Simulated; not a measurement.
The following input was run with an electronic-structure code.

```yaml
crystal:
  lattice:
    - [5.1004792006, 0.0, 0.0]
    - [0.0, 5.1004792006, 0.0]
    - [0.0, 0.0, 5.1089857098]
  atoms:
    - { symbol: Sr, position: [0.0, 0.0, 0.0] }
    - { symbol: Pb, position: [0.5, 0.5, 0.0] }
    - { symbol: Pb, position: [0.0, 0.5, 0.5] }
    - { symbol: Pb, position: [0.5, 0.0, 0.5] }
basis:
  ecutwfc: 420
kpoints:
  mp_grid: { grid: [8, 8, 8] }
hamiltonian:
  xc: pbe
scf:
  occupations: { method: gaussian, width: 0.1 }
output:
  forces: true
  stress: true
  eigenvalues: true
relax:
  adjacent_minimum: "off"
  f_tol: 0.01
  max_steps: 30
  cell: { stress_tol: 0.1, fix: [volume] }
```

Launched with
```bash
dft run input.yaml --threads 1 --pin off --max-ram 2560MiB --backend cpu --events-out ev --progress --plain --runs-dir out
```

Computed with DFT PBE, scalar-relativistic, plane waves, PAW.

From the run's log, abridged:

```
Pseudopotentials: kind: paw
Pseudopotential: Sr, paw, valence charge 10, recommended cutoff 420 eV (normal)
Pseudopotential: Pb, paw, valence charge 14, recommended cutoff 420 eV (normal)
Functional definition: PBE
Crystal: 4 atoms, lattice volume = 132.910 Å³
Basis set: ecut = 420 eV, 2553 PW (Γ), exchange–correlation on 72×72×72 points (8 copies of the dense FFT grid, shifted against one another)
Bands: 32, of which v1, the nominal top of the filled ones, is band 26 counted from 1 (25 counted from 0)
Symmetry: 16 space group operations
Space group: P4/mmm (ITA 123), of the structure as read, at distance tolerance 5.1e-5 Å
k-points: 75 of 512
Initial density: superposition of atomic densities (neutral atoms: chi_scale 0, normalization atom), corrected by the library's trained network
Initial wavefunctions: pseudopotential atomic-orbital guess
Functional: x = pbe(κ = 0.804, μ = 0.21951497), c = pbe(β = 0.06672455)
SCF iter   1: F=—  HF=-39264.879627 eV  |F-HF|=—  |Δ(HF+E_count)|=         —  Δρ=1.01e-3  dr2=3.18e-3  ethr=1.77e-3  ⟨swp⟩=10.0  Hψ=14010  notcnv=0
SCF iter   2: F=—  HF=-39264.880609 eV  |F-HF|=—  |Δ(HF+E_count)|=   9.83e-4  Δρ=6.06e-4  dr2=9.14e-4  ethr=6.11e-6  ⟨swp⟩=2.5  Hψ=4936  notcnv=0
SCF iter   3: F=—  HF=-39264.880631 eV  |F-HF|=—  |Δ(HF+E_count)|=   2.17e-5  Δρ=2.18e-4  dr2=1.84e-4  ethr=1.76e-6  ⟨swp⟩=2.0  Hψ=2623  notcnv=0
SCF iter   4: F=—  HF=-39264.880578 eV  |F-HF|=—  |Δ(HF+E_count)|=   5.30e-5  Δρ=7.41e-5  dr2=1.58e-5  ethr=3.54e-7  ⟨swp⟩=2.0  Hψ=2674  notcnv=0
SCF iter   5: F=—  HF=-39264.880556 eV  |F-HF|=—  |Δ(HF+E_count)|=   2.24e-5  Δρ=1.31e-5  dr2=6.68e-7  ethr=3.04e-8  ⟨swp⟩=2.0  Hψ=4074  notcnv=0
SCF iter   6: F=-39264.880555 eV  HF=-39264.880555 eV  |F-HF|=5.36e-8  |Δ(HF+E_count)|=   1.26e-7  Δρ=3.74e-6  dr2=7.63e-8  ethr=1.92e-10  ⟨swp⟩=10.7  Hψ=12516  notcnv=0
SCF 1 converged in 6 iterations: F = -39264.880555 eV  dr2 = 7.63e-8
relax step   1: F+E_penalty+E_count = -39264.88055540 eV  Δ(F+E_penalty+E_count) = +0.000e0 eV  max|allowed force component| = 5.568e-28 eV/Å  Δτ_max = 0.0000 Å  P = -0.973 GPa  Ω = 132.910 Å³  fix = [volume]  reactions: volume -0.973 GPa (6 SCF iters, dr2 threshold 1.00e-7 eV, accepted)
Initial density: handed on by an earlier stage of this run
Initial wavefunctions: pseudopotential atomic-orbital guess (no wavefunctions were taken with the density)
SCF iter   1: F=—  HF=-39264.880578 eV  |F-HF|=—  |Δ(HF+E_count)|=         —  Δρ=3.84e-6  dr2=7.84e-8  ethr=4.25e-7  ⟨swp⟩=3.3  Hψ=20667  notcnv=0
SCF iter   2: F=—  HF=-39264.880555 eV  |F-HF|=—  |Δ(HF+E_count)|=   2.27e-5  Δρ=2.75e-6  dr2=4.32e-8  ethr=1.51e-10  ⟨swp⟩=3.3  Hψ=6079  notcnv=0
SCF iter   3: F=—  HF=-39264.880555 eV  |F-HF|=—  |Δ(HF+E_count)|=   1.10e-8  Δρ=7.05e-7  dr2=1.55e-9  ethr=8.31e-11  ⟨swp⟩=2.0  Hψ=3319  notcnv=0
SCF iter   4: F=—  HF=-39264.880555 eV  |F-HF|=—  |Δ(HF+E_count)|=  3.93e-10  Δρ=3.19e-7  dr2=2.34e-10  ethr=2.98e-12  ⟨swp⟩=2.0  Hψ=4370  notcnv=0
SCF iter   5: F=-39264.880555 eV  HF=-39264.880555 eV  |F-HF|=7.28e-12  |Δ(HF+E_count)|=  4.37e-11  Δρ=1.07e-7  dr2=1.93e-11  ethr=1.00e-12  ⟨swp⟩=7.1  Hψ=9667  notcnv=0
SCF 2 converged in 5 iterations: F = -39264.880555 eV  dr2 = 1.93e-11
SCF converged after 5 iterations
Free energy (F): -39264.880555 eV
Harris-Foulkes:  -39264.880555 eV  (|F-HF|=7.28e-12)
Internal energy: -39264.873590 eV  (E = F + TS)
E sigma→0 (E₀):  -39264.877073 eV
Entropy (-TS):   -0.006965 eV (-1.741 meV/atom)
Fermi energy:    9.527311 eV
--- Per-component energies (eV) ---
  E_band       = -251.209346
  E_kinetic    = 1111.418556
  E_local      = -3929.574794  (includes V_loc(G=0)·N_el)
  E_nonlocal   = 1250.091608
  E_hartree    = 1462.128247
  E_xc         = -833.842513
  E_vxc        = -557.450104  (∫ρ·V_xc dr)
  E_paw        = -33914.294006  (= ΣΔE_a)
  E_vpaw       = -1049.951251  (= ΣTr[D̂ρ^β])
  E_aug_tail   = 0.000159  (compensation charges beyond the density's cutoff)
  E_ewald      = -4410.800847
  E_smearing   = -0.006965  (= −TS)
--- Forces (eV/Å), atoms counted from 1 ---
  atom   1  Sr     0.00000000     0.00000000     0.00000000
  atom   2  Pb     0.00000000     0.00000000     0.00000000
  atom   3  Pb     0.00000000     0.00000000     0.00000000
  atom   4  Pb     0.00000000     0.00000000     0.00000000
--- Stress (GPa, compression-positive) ---
       -0.956378       0.000000       0.000000
        0.000000      -0.956378       0.000000
        0.000000       0.000000      -1.005415
  P = ⅓ Tr σ = -0.9727 GPa (-9.727 kbar)
--- Band table (eV; the first three rows and the last of 75) ---
  k-point 0: bands = ["-26.2590", "-8.2982", "-8.2978", "-8.2978", "-7.4692", "-7.4685", "-7.4685", "-7.4551", "-7.3539", "-7.3537", "-7.3000", "-7.2992", "-7.2992", "-7.2618", "-7.2607", "-7.1695", "-7.1573", "-7.1573", "-7.1560", "-0.9921", "2.6270", "2.6388", "7.3449", "7.3570", "7.3570", "11.3371", "11.3388", "11.3388", "11.5753", "12.0592", "12.0732", "12.5648"]
  k-point 1: bands = ["-26.2589", "-8.3070", "-8.3024", "-8.3024", "-7.4674", "-7.4566", "-7.4566", "-7.4458", "-7.3516", "-7.3471", "-7.3018", "-7.2946", "-7.2946", "-7.2666", "-7.2606", "-7.1751", "-7.1693", "-7.1693", "-7.1560", "-0.9046", "2.3991", "2.6613", "7.4164", "7.4164", "7.5283", "10.4667", "10.9241", "10.9241", "11.8372", "12.1233", "12.5877", "13.1129"]
  k-point 2: bands = ["-26.2587", "-8.3280", "-8.3132", "-8.3132", "-7.4630", "-7.4231", "-7.4231", "-7.4210", "-7.3461", "-7.3291", "-7.3062", "-7.2837", "-7.2837", "-7.2811", "-7.2603", "-7.2030", "-7.2030", "-7.1908", "-7.1560", "-0.6505", "1.8477", "2.7179", "7.5749", "7.5749", "7.9832", "9.5716", "10.3425", "10.3425", "11.6811", "12.6302", "12.7871", "12.8479"]
  k-point 74: bands = ["-26.2577", "-8.3162", "-8.3162", "-8.3162", "-7.4003", "-7.3997", "-7.3997", "-7.3918", "-7.3747", "-7.3747", "-7.3739", "-7.2806", "-7.2806", "-7.2806", "-7.2745", "-7.2737", "-7.1734", "-7.1728", "-7.1728", "1.3991", "1.4007", "1.4007", "5.7719", "6.9018", "6.9072", "6.9072", "11.2686", "13.6731", "13.6813", "13.7576", "13.7576", "13.7658"]
--- Relaxed structure (1 steps of the walk, 1 accepted, 1 SCFs on fresh bases) ---
  F+E_penalty+E_count = -39264.88055544 eV   max|allowed force component| = 5.696e-28 eV/Å   (the final SCF, on the basis selected at the relaxed cell)
  cell:  # Å, volume = 132.9097 Å³
    - [5.1004792006, 0.0, 0.0]
    - [0.0, 5.1004792006, 0.0]
    - [0.0, 0.0, 5.1089857098]
  atoms:
    - { symbol: Sr, position: [0.0, 0.0, 0.0] }
    - { symbol: Pb, position: [0.5, 0.5, 0.0] }
    - { symbol: Pb, position: [0.0, 0.5, 0.50000000] }
    - { symbol: Pb, position: [0.5, 0.0, 0.50000000] }
```

The relaxation met its thresholds.

Time: 32 s on 1 thread of Arm Neoverse V2, with other jobs on the host, peak memory 0.52 GiB.

Spin–orbit coupling is left out, which can shift energies with elements as heavy as these.